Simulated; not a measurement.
**How BiTeBr stores the work of compression**

The calculation used DFT PBE, scalar-relativistic, plane waves, PAW. (420 eV cutoff, 9×9×4 k-mesh, Gaussian smearing of 0.02 eV, no spin polarisation)

The relaxed crystal:

```
CELL_PARAMETERS angstrom
4.34629 0.00000 0.00000
-2.17315 3.76400 0.00000
0.00000 0.00000 7.21784
ATOMIC_POSITIONS crystal
Bi 0.00000 0.00000 0.00503
Te 0.33333 0.66667 0.24635
Br 0.66667 0.33333 0.74862
```

Cell and atoms were relaxed at each target pressure within the start's symmetry (P3m1), at zero temperature; other phases can be more stable under pressure. H = E + PV with P the target; E is the free energy at the smearing used, whose derivative the pressure is, per atom and counted from zero pressure. The mesh named is that at zero pressure; some other pressures ran on another.

Spin-orbit coupling is left out, which matters for the bands and energies of heavy elements.

| P (GPa) | V (Å³/atom) | E − E0 (meV) | H − H0 (meV) |
| --- | --- | --- | --- |
| 0 | 39.360 | 0.0 | 0.0 |
| 2 | 33.978 | 23.1 | 447.2 |
| 5 | 31.259 | 79.7 | 1055.2 |
| 10 | 28.652 | 198.4 | 1986.7 |
| 20 | 25.500 | 485.2 | 3668.3 |

Q: Thermodynamics gives dH/dP = V along a relaxed path. Integrate V over P by the trapezoid rule and compare with the computed enthalpies.

A: With 1 eV/Å³ = 160.22 GPa, each step adds the mean volume times ΔP / 160.22:
| P (GPa) | ∫V dP (meV) | H − H0 (meV) | difference (meV) |
| --- | --- | --- | --- |
| 2 | 457.7 | 447.2 | 10.5 |
| 5 | 1068.5 | 1055.2 | 13.3 |
| 10 | 2003.3 | 1986.7 | 16.7 |
| 20 | 3693.3 | 3668.3 | 25.0 |

V(P) curves upward, so the trapezoid rule runs high; integrating a smooth curve through the same points puts that excess at about 24.6 meV at 20 GPa, against the 25.0 meV found.

Q: At 20 GPa, how much of the enthalpy change is stored energy and how much is the PV term?

A: E rises by 485 meV/atom and PV is 20 × 25.500 / 160.22 = 3183 meV/atom, so PV makes 87 % of ΔH. So between rival structures at high pressure a small difference in volume can outweigh the difference in energy: 1 % of this volume is worth 31.8 meV/atom at this pressure.

Q: What bulk modulus do the lowest pressures give, and how is the compression shared among the axes?

A: From the pressures that the runs reached, 0.01 GPa (39.360 Å³) and 1.99 GPa (33.978 Å³), B = −ΔP/Δln V = 1.98 / 0.1470 = 13 GPa, a mean over that range. Where layers or molecules are held by dispersion forces, this functional describes the zero-pressure volume and B poorly. The linear compressibilities −Δln(length)/ΔP are 9.34 along a, 9.34 along b, 55.57 along c (in TPa⁻¹). With fixed angles they add up to 1/B: 74.26 against 74.26. Softest: c, at 75 % of the volume change per axis.

Q: The gap is 1.349 eV at 0.01 GPa and 1.094 eV at 1.99 GPa. What pressure coefficient and volume deformation potential follow?

A: dE_g/dP = -128.9 meV/GPa, and a_V = dE_g/d ln V = −B dE_g/dP = 1.74 eV. A gap that closes or barely moves under pressure is usual where the conduction edge lies away from the zone centre, has d character, or where the bands broaden faster than they shift. If the edges move to other points of the zone within the range, this is a mean of two slopes. Gaps are Kohn–Sham gaps over the whole zone.

Cost: 9 of the runs behind this (inputs of 3 atoms) needed 17 to 96 s of wall time each (median 44 s), on one thread of Intel Xeon at 2.5 GHz (Skylake/Cascade Lake), where recorded. Among them: PBE cell relaxation, 96 s. Launch command of the longest: `dft run input.yaml --threads 1 --pin off --max-ram 2560MiB --backend cpu --events-out ev --progress --plain --runs-dir out`. Some hosts were shared, and the program was a development build.
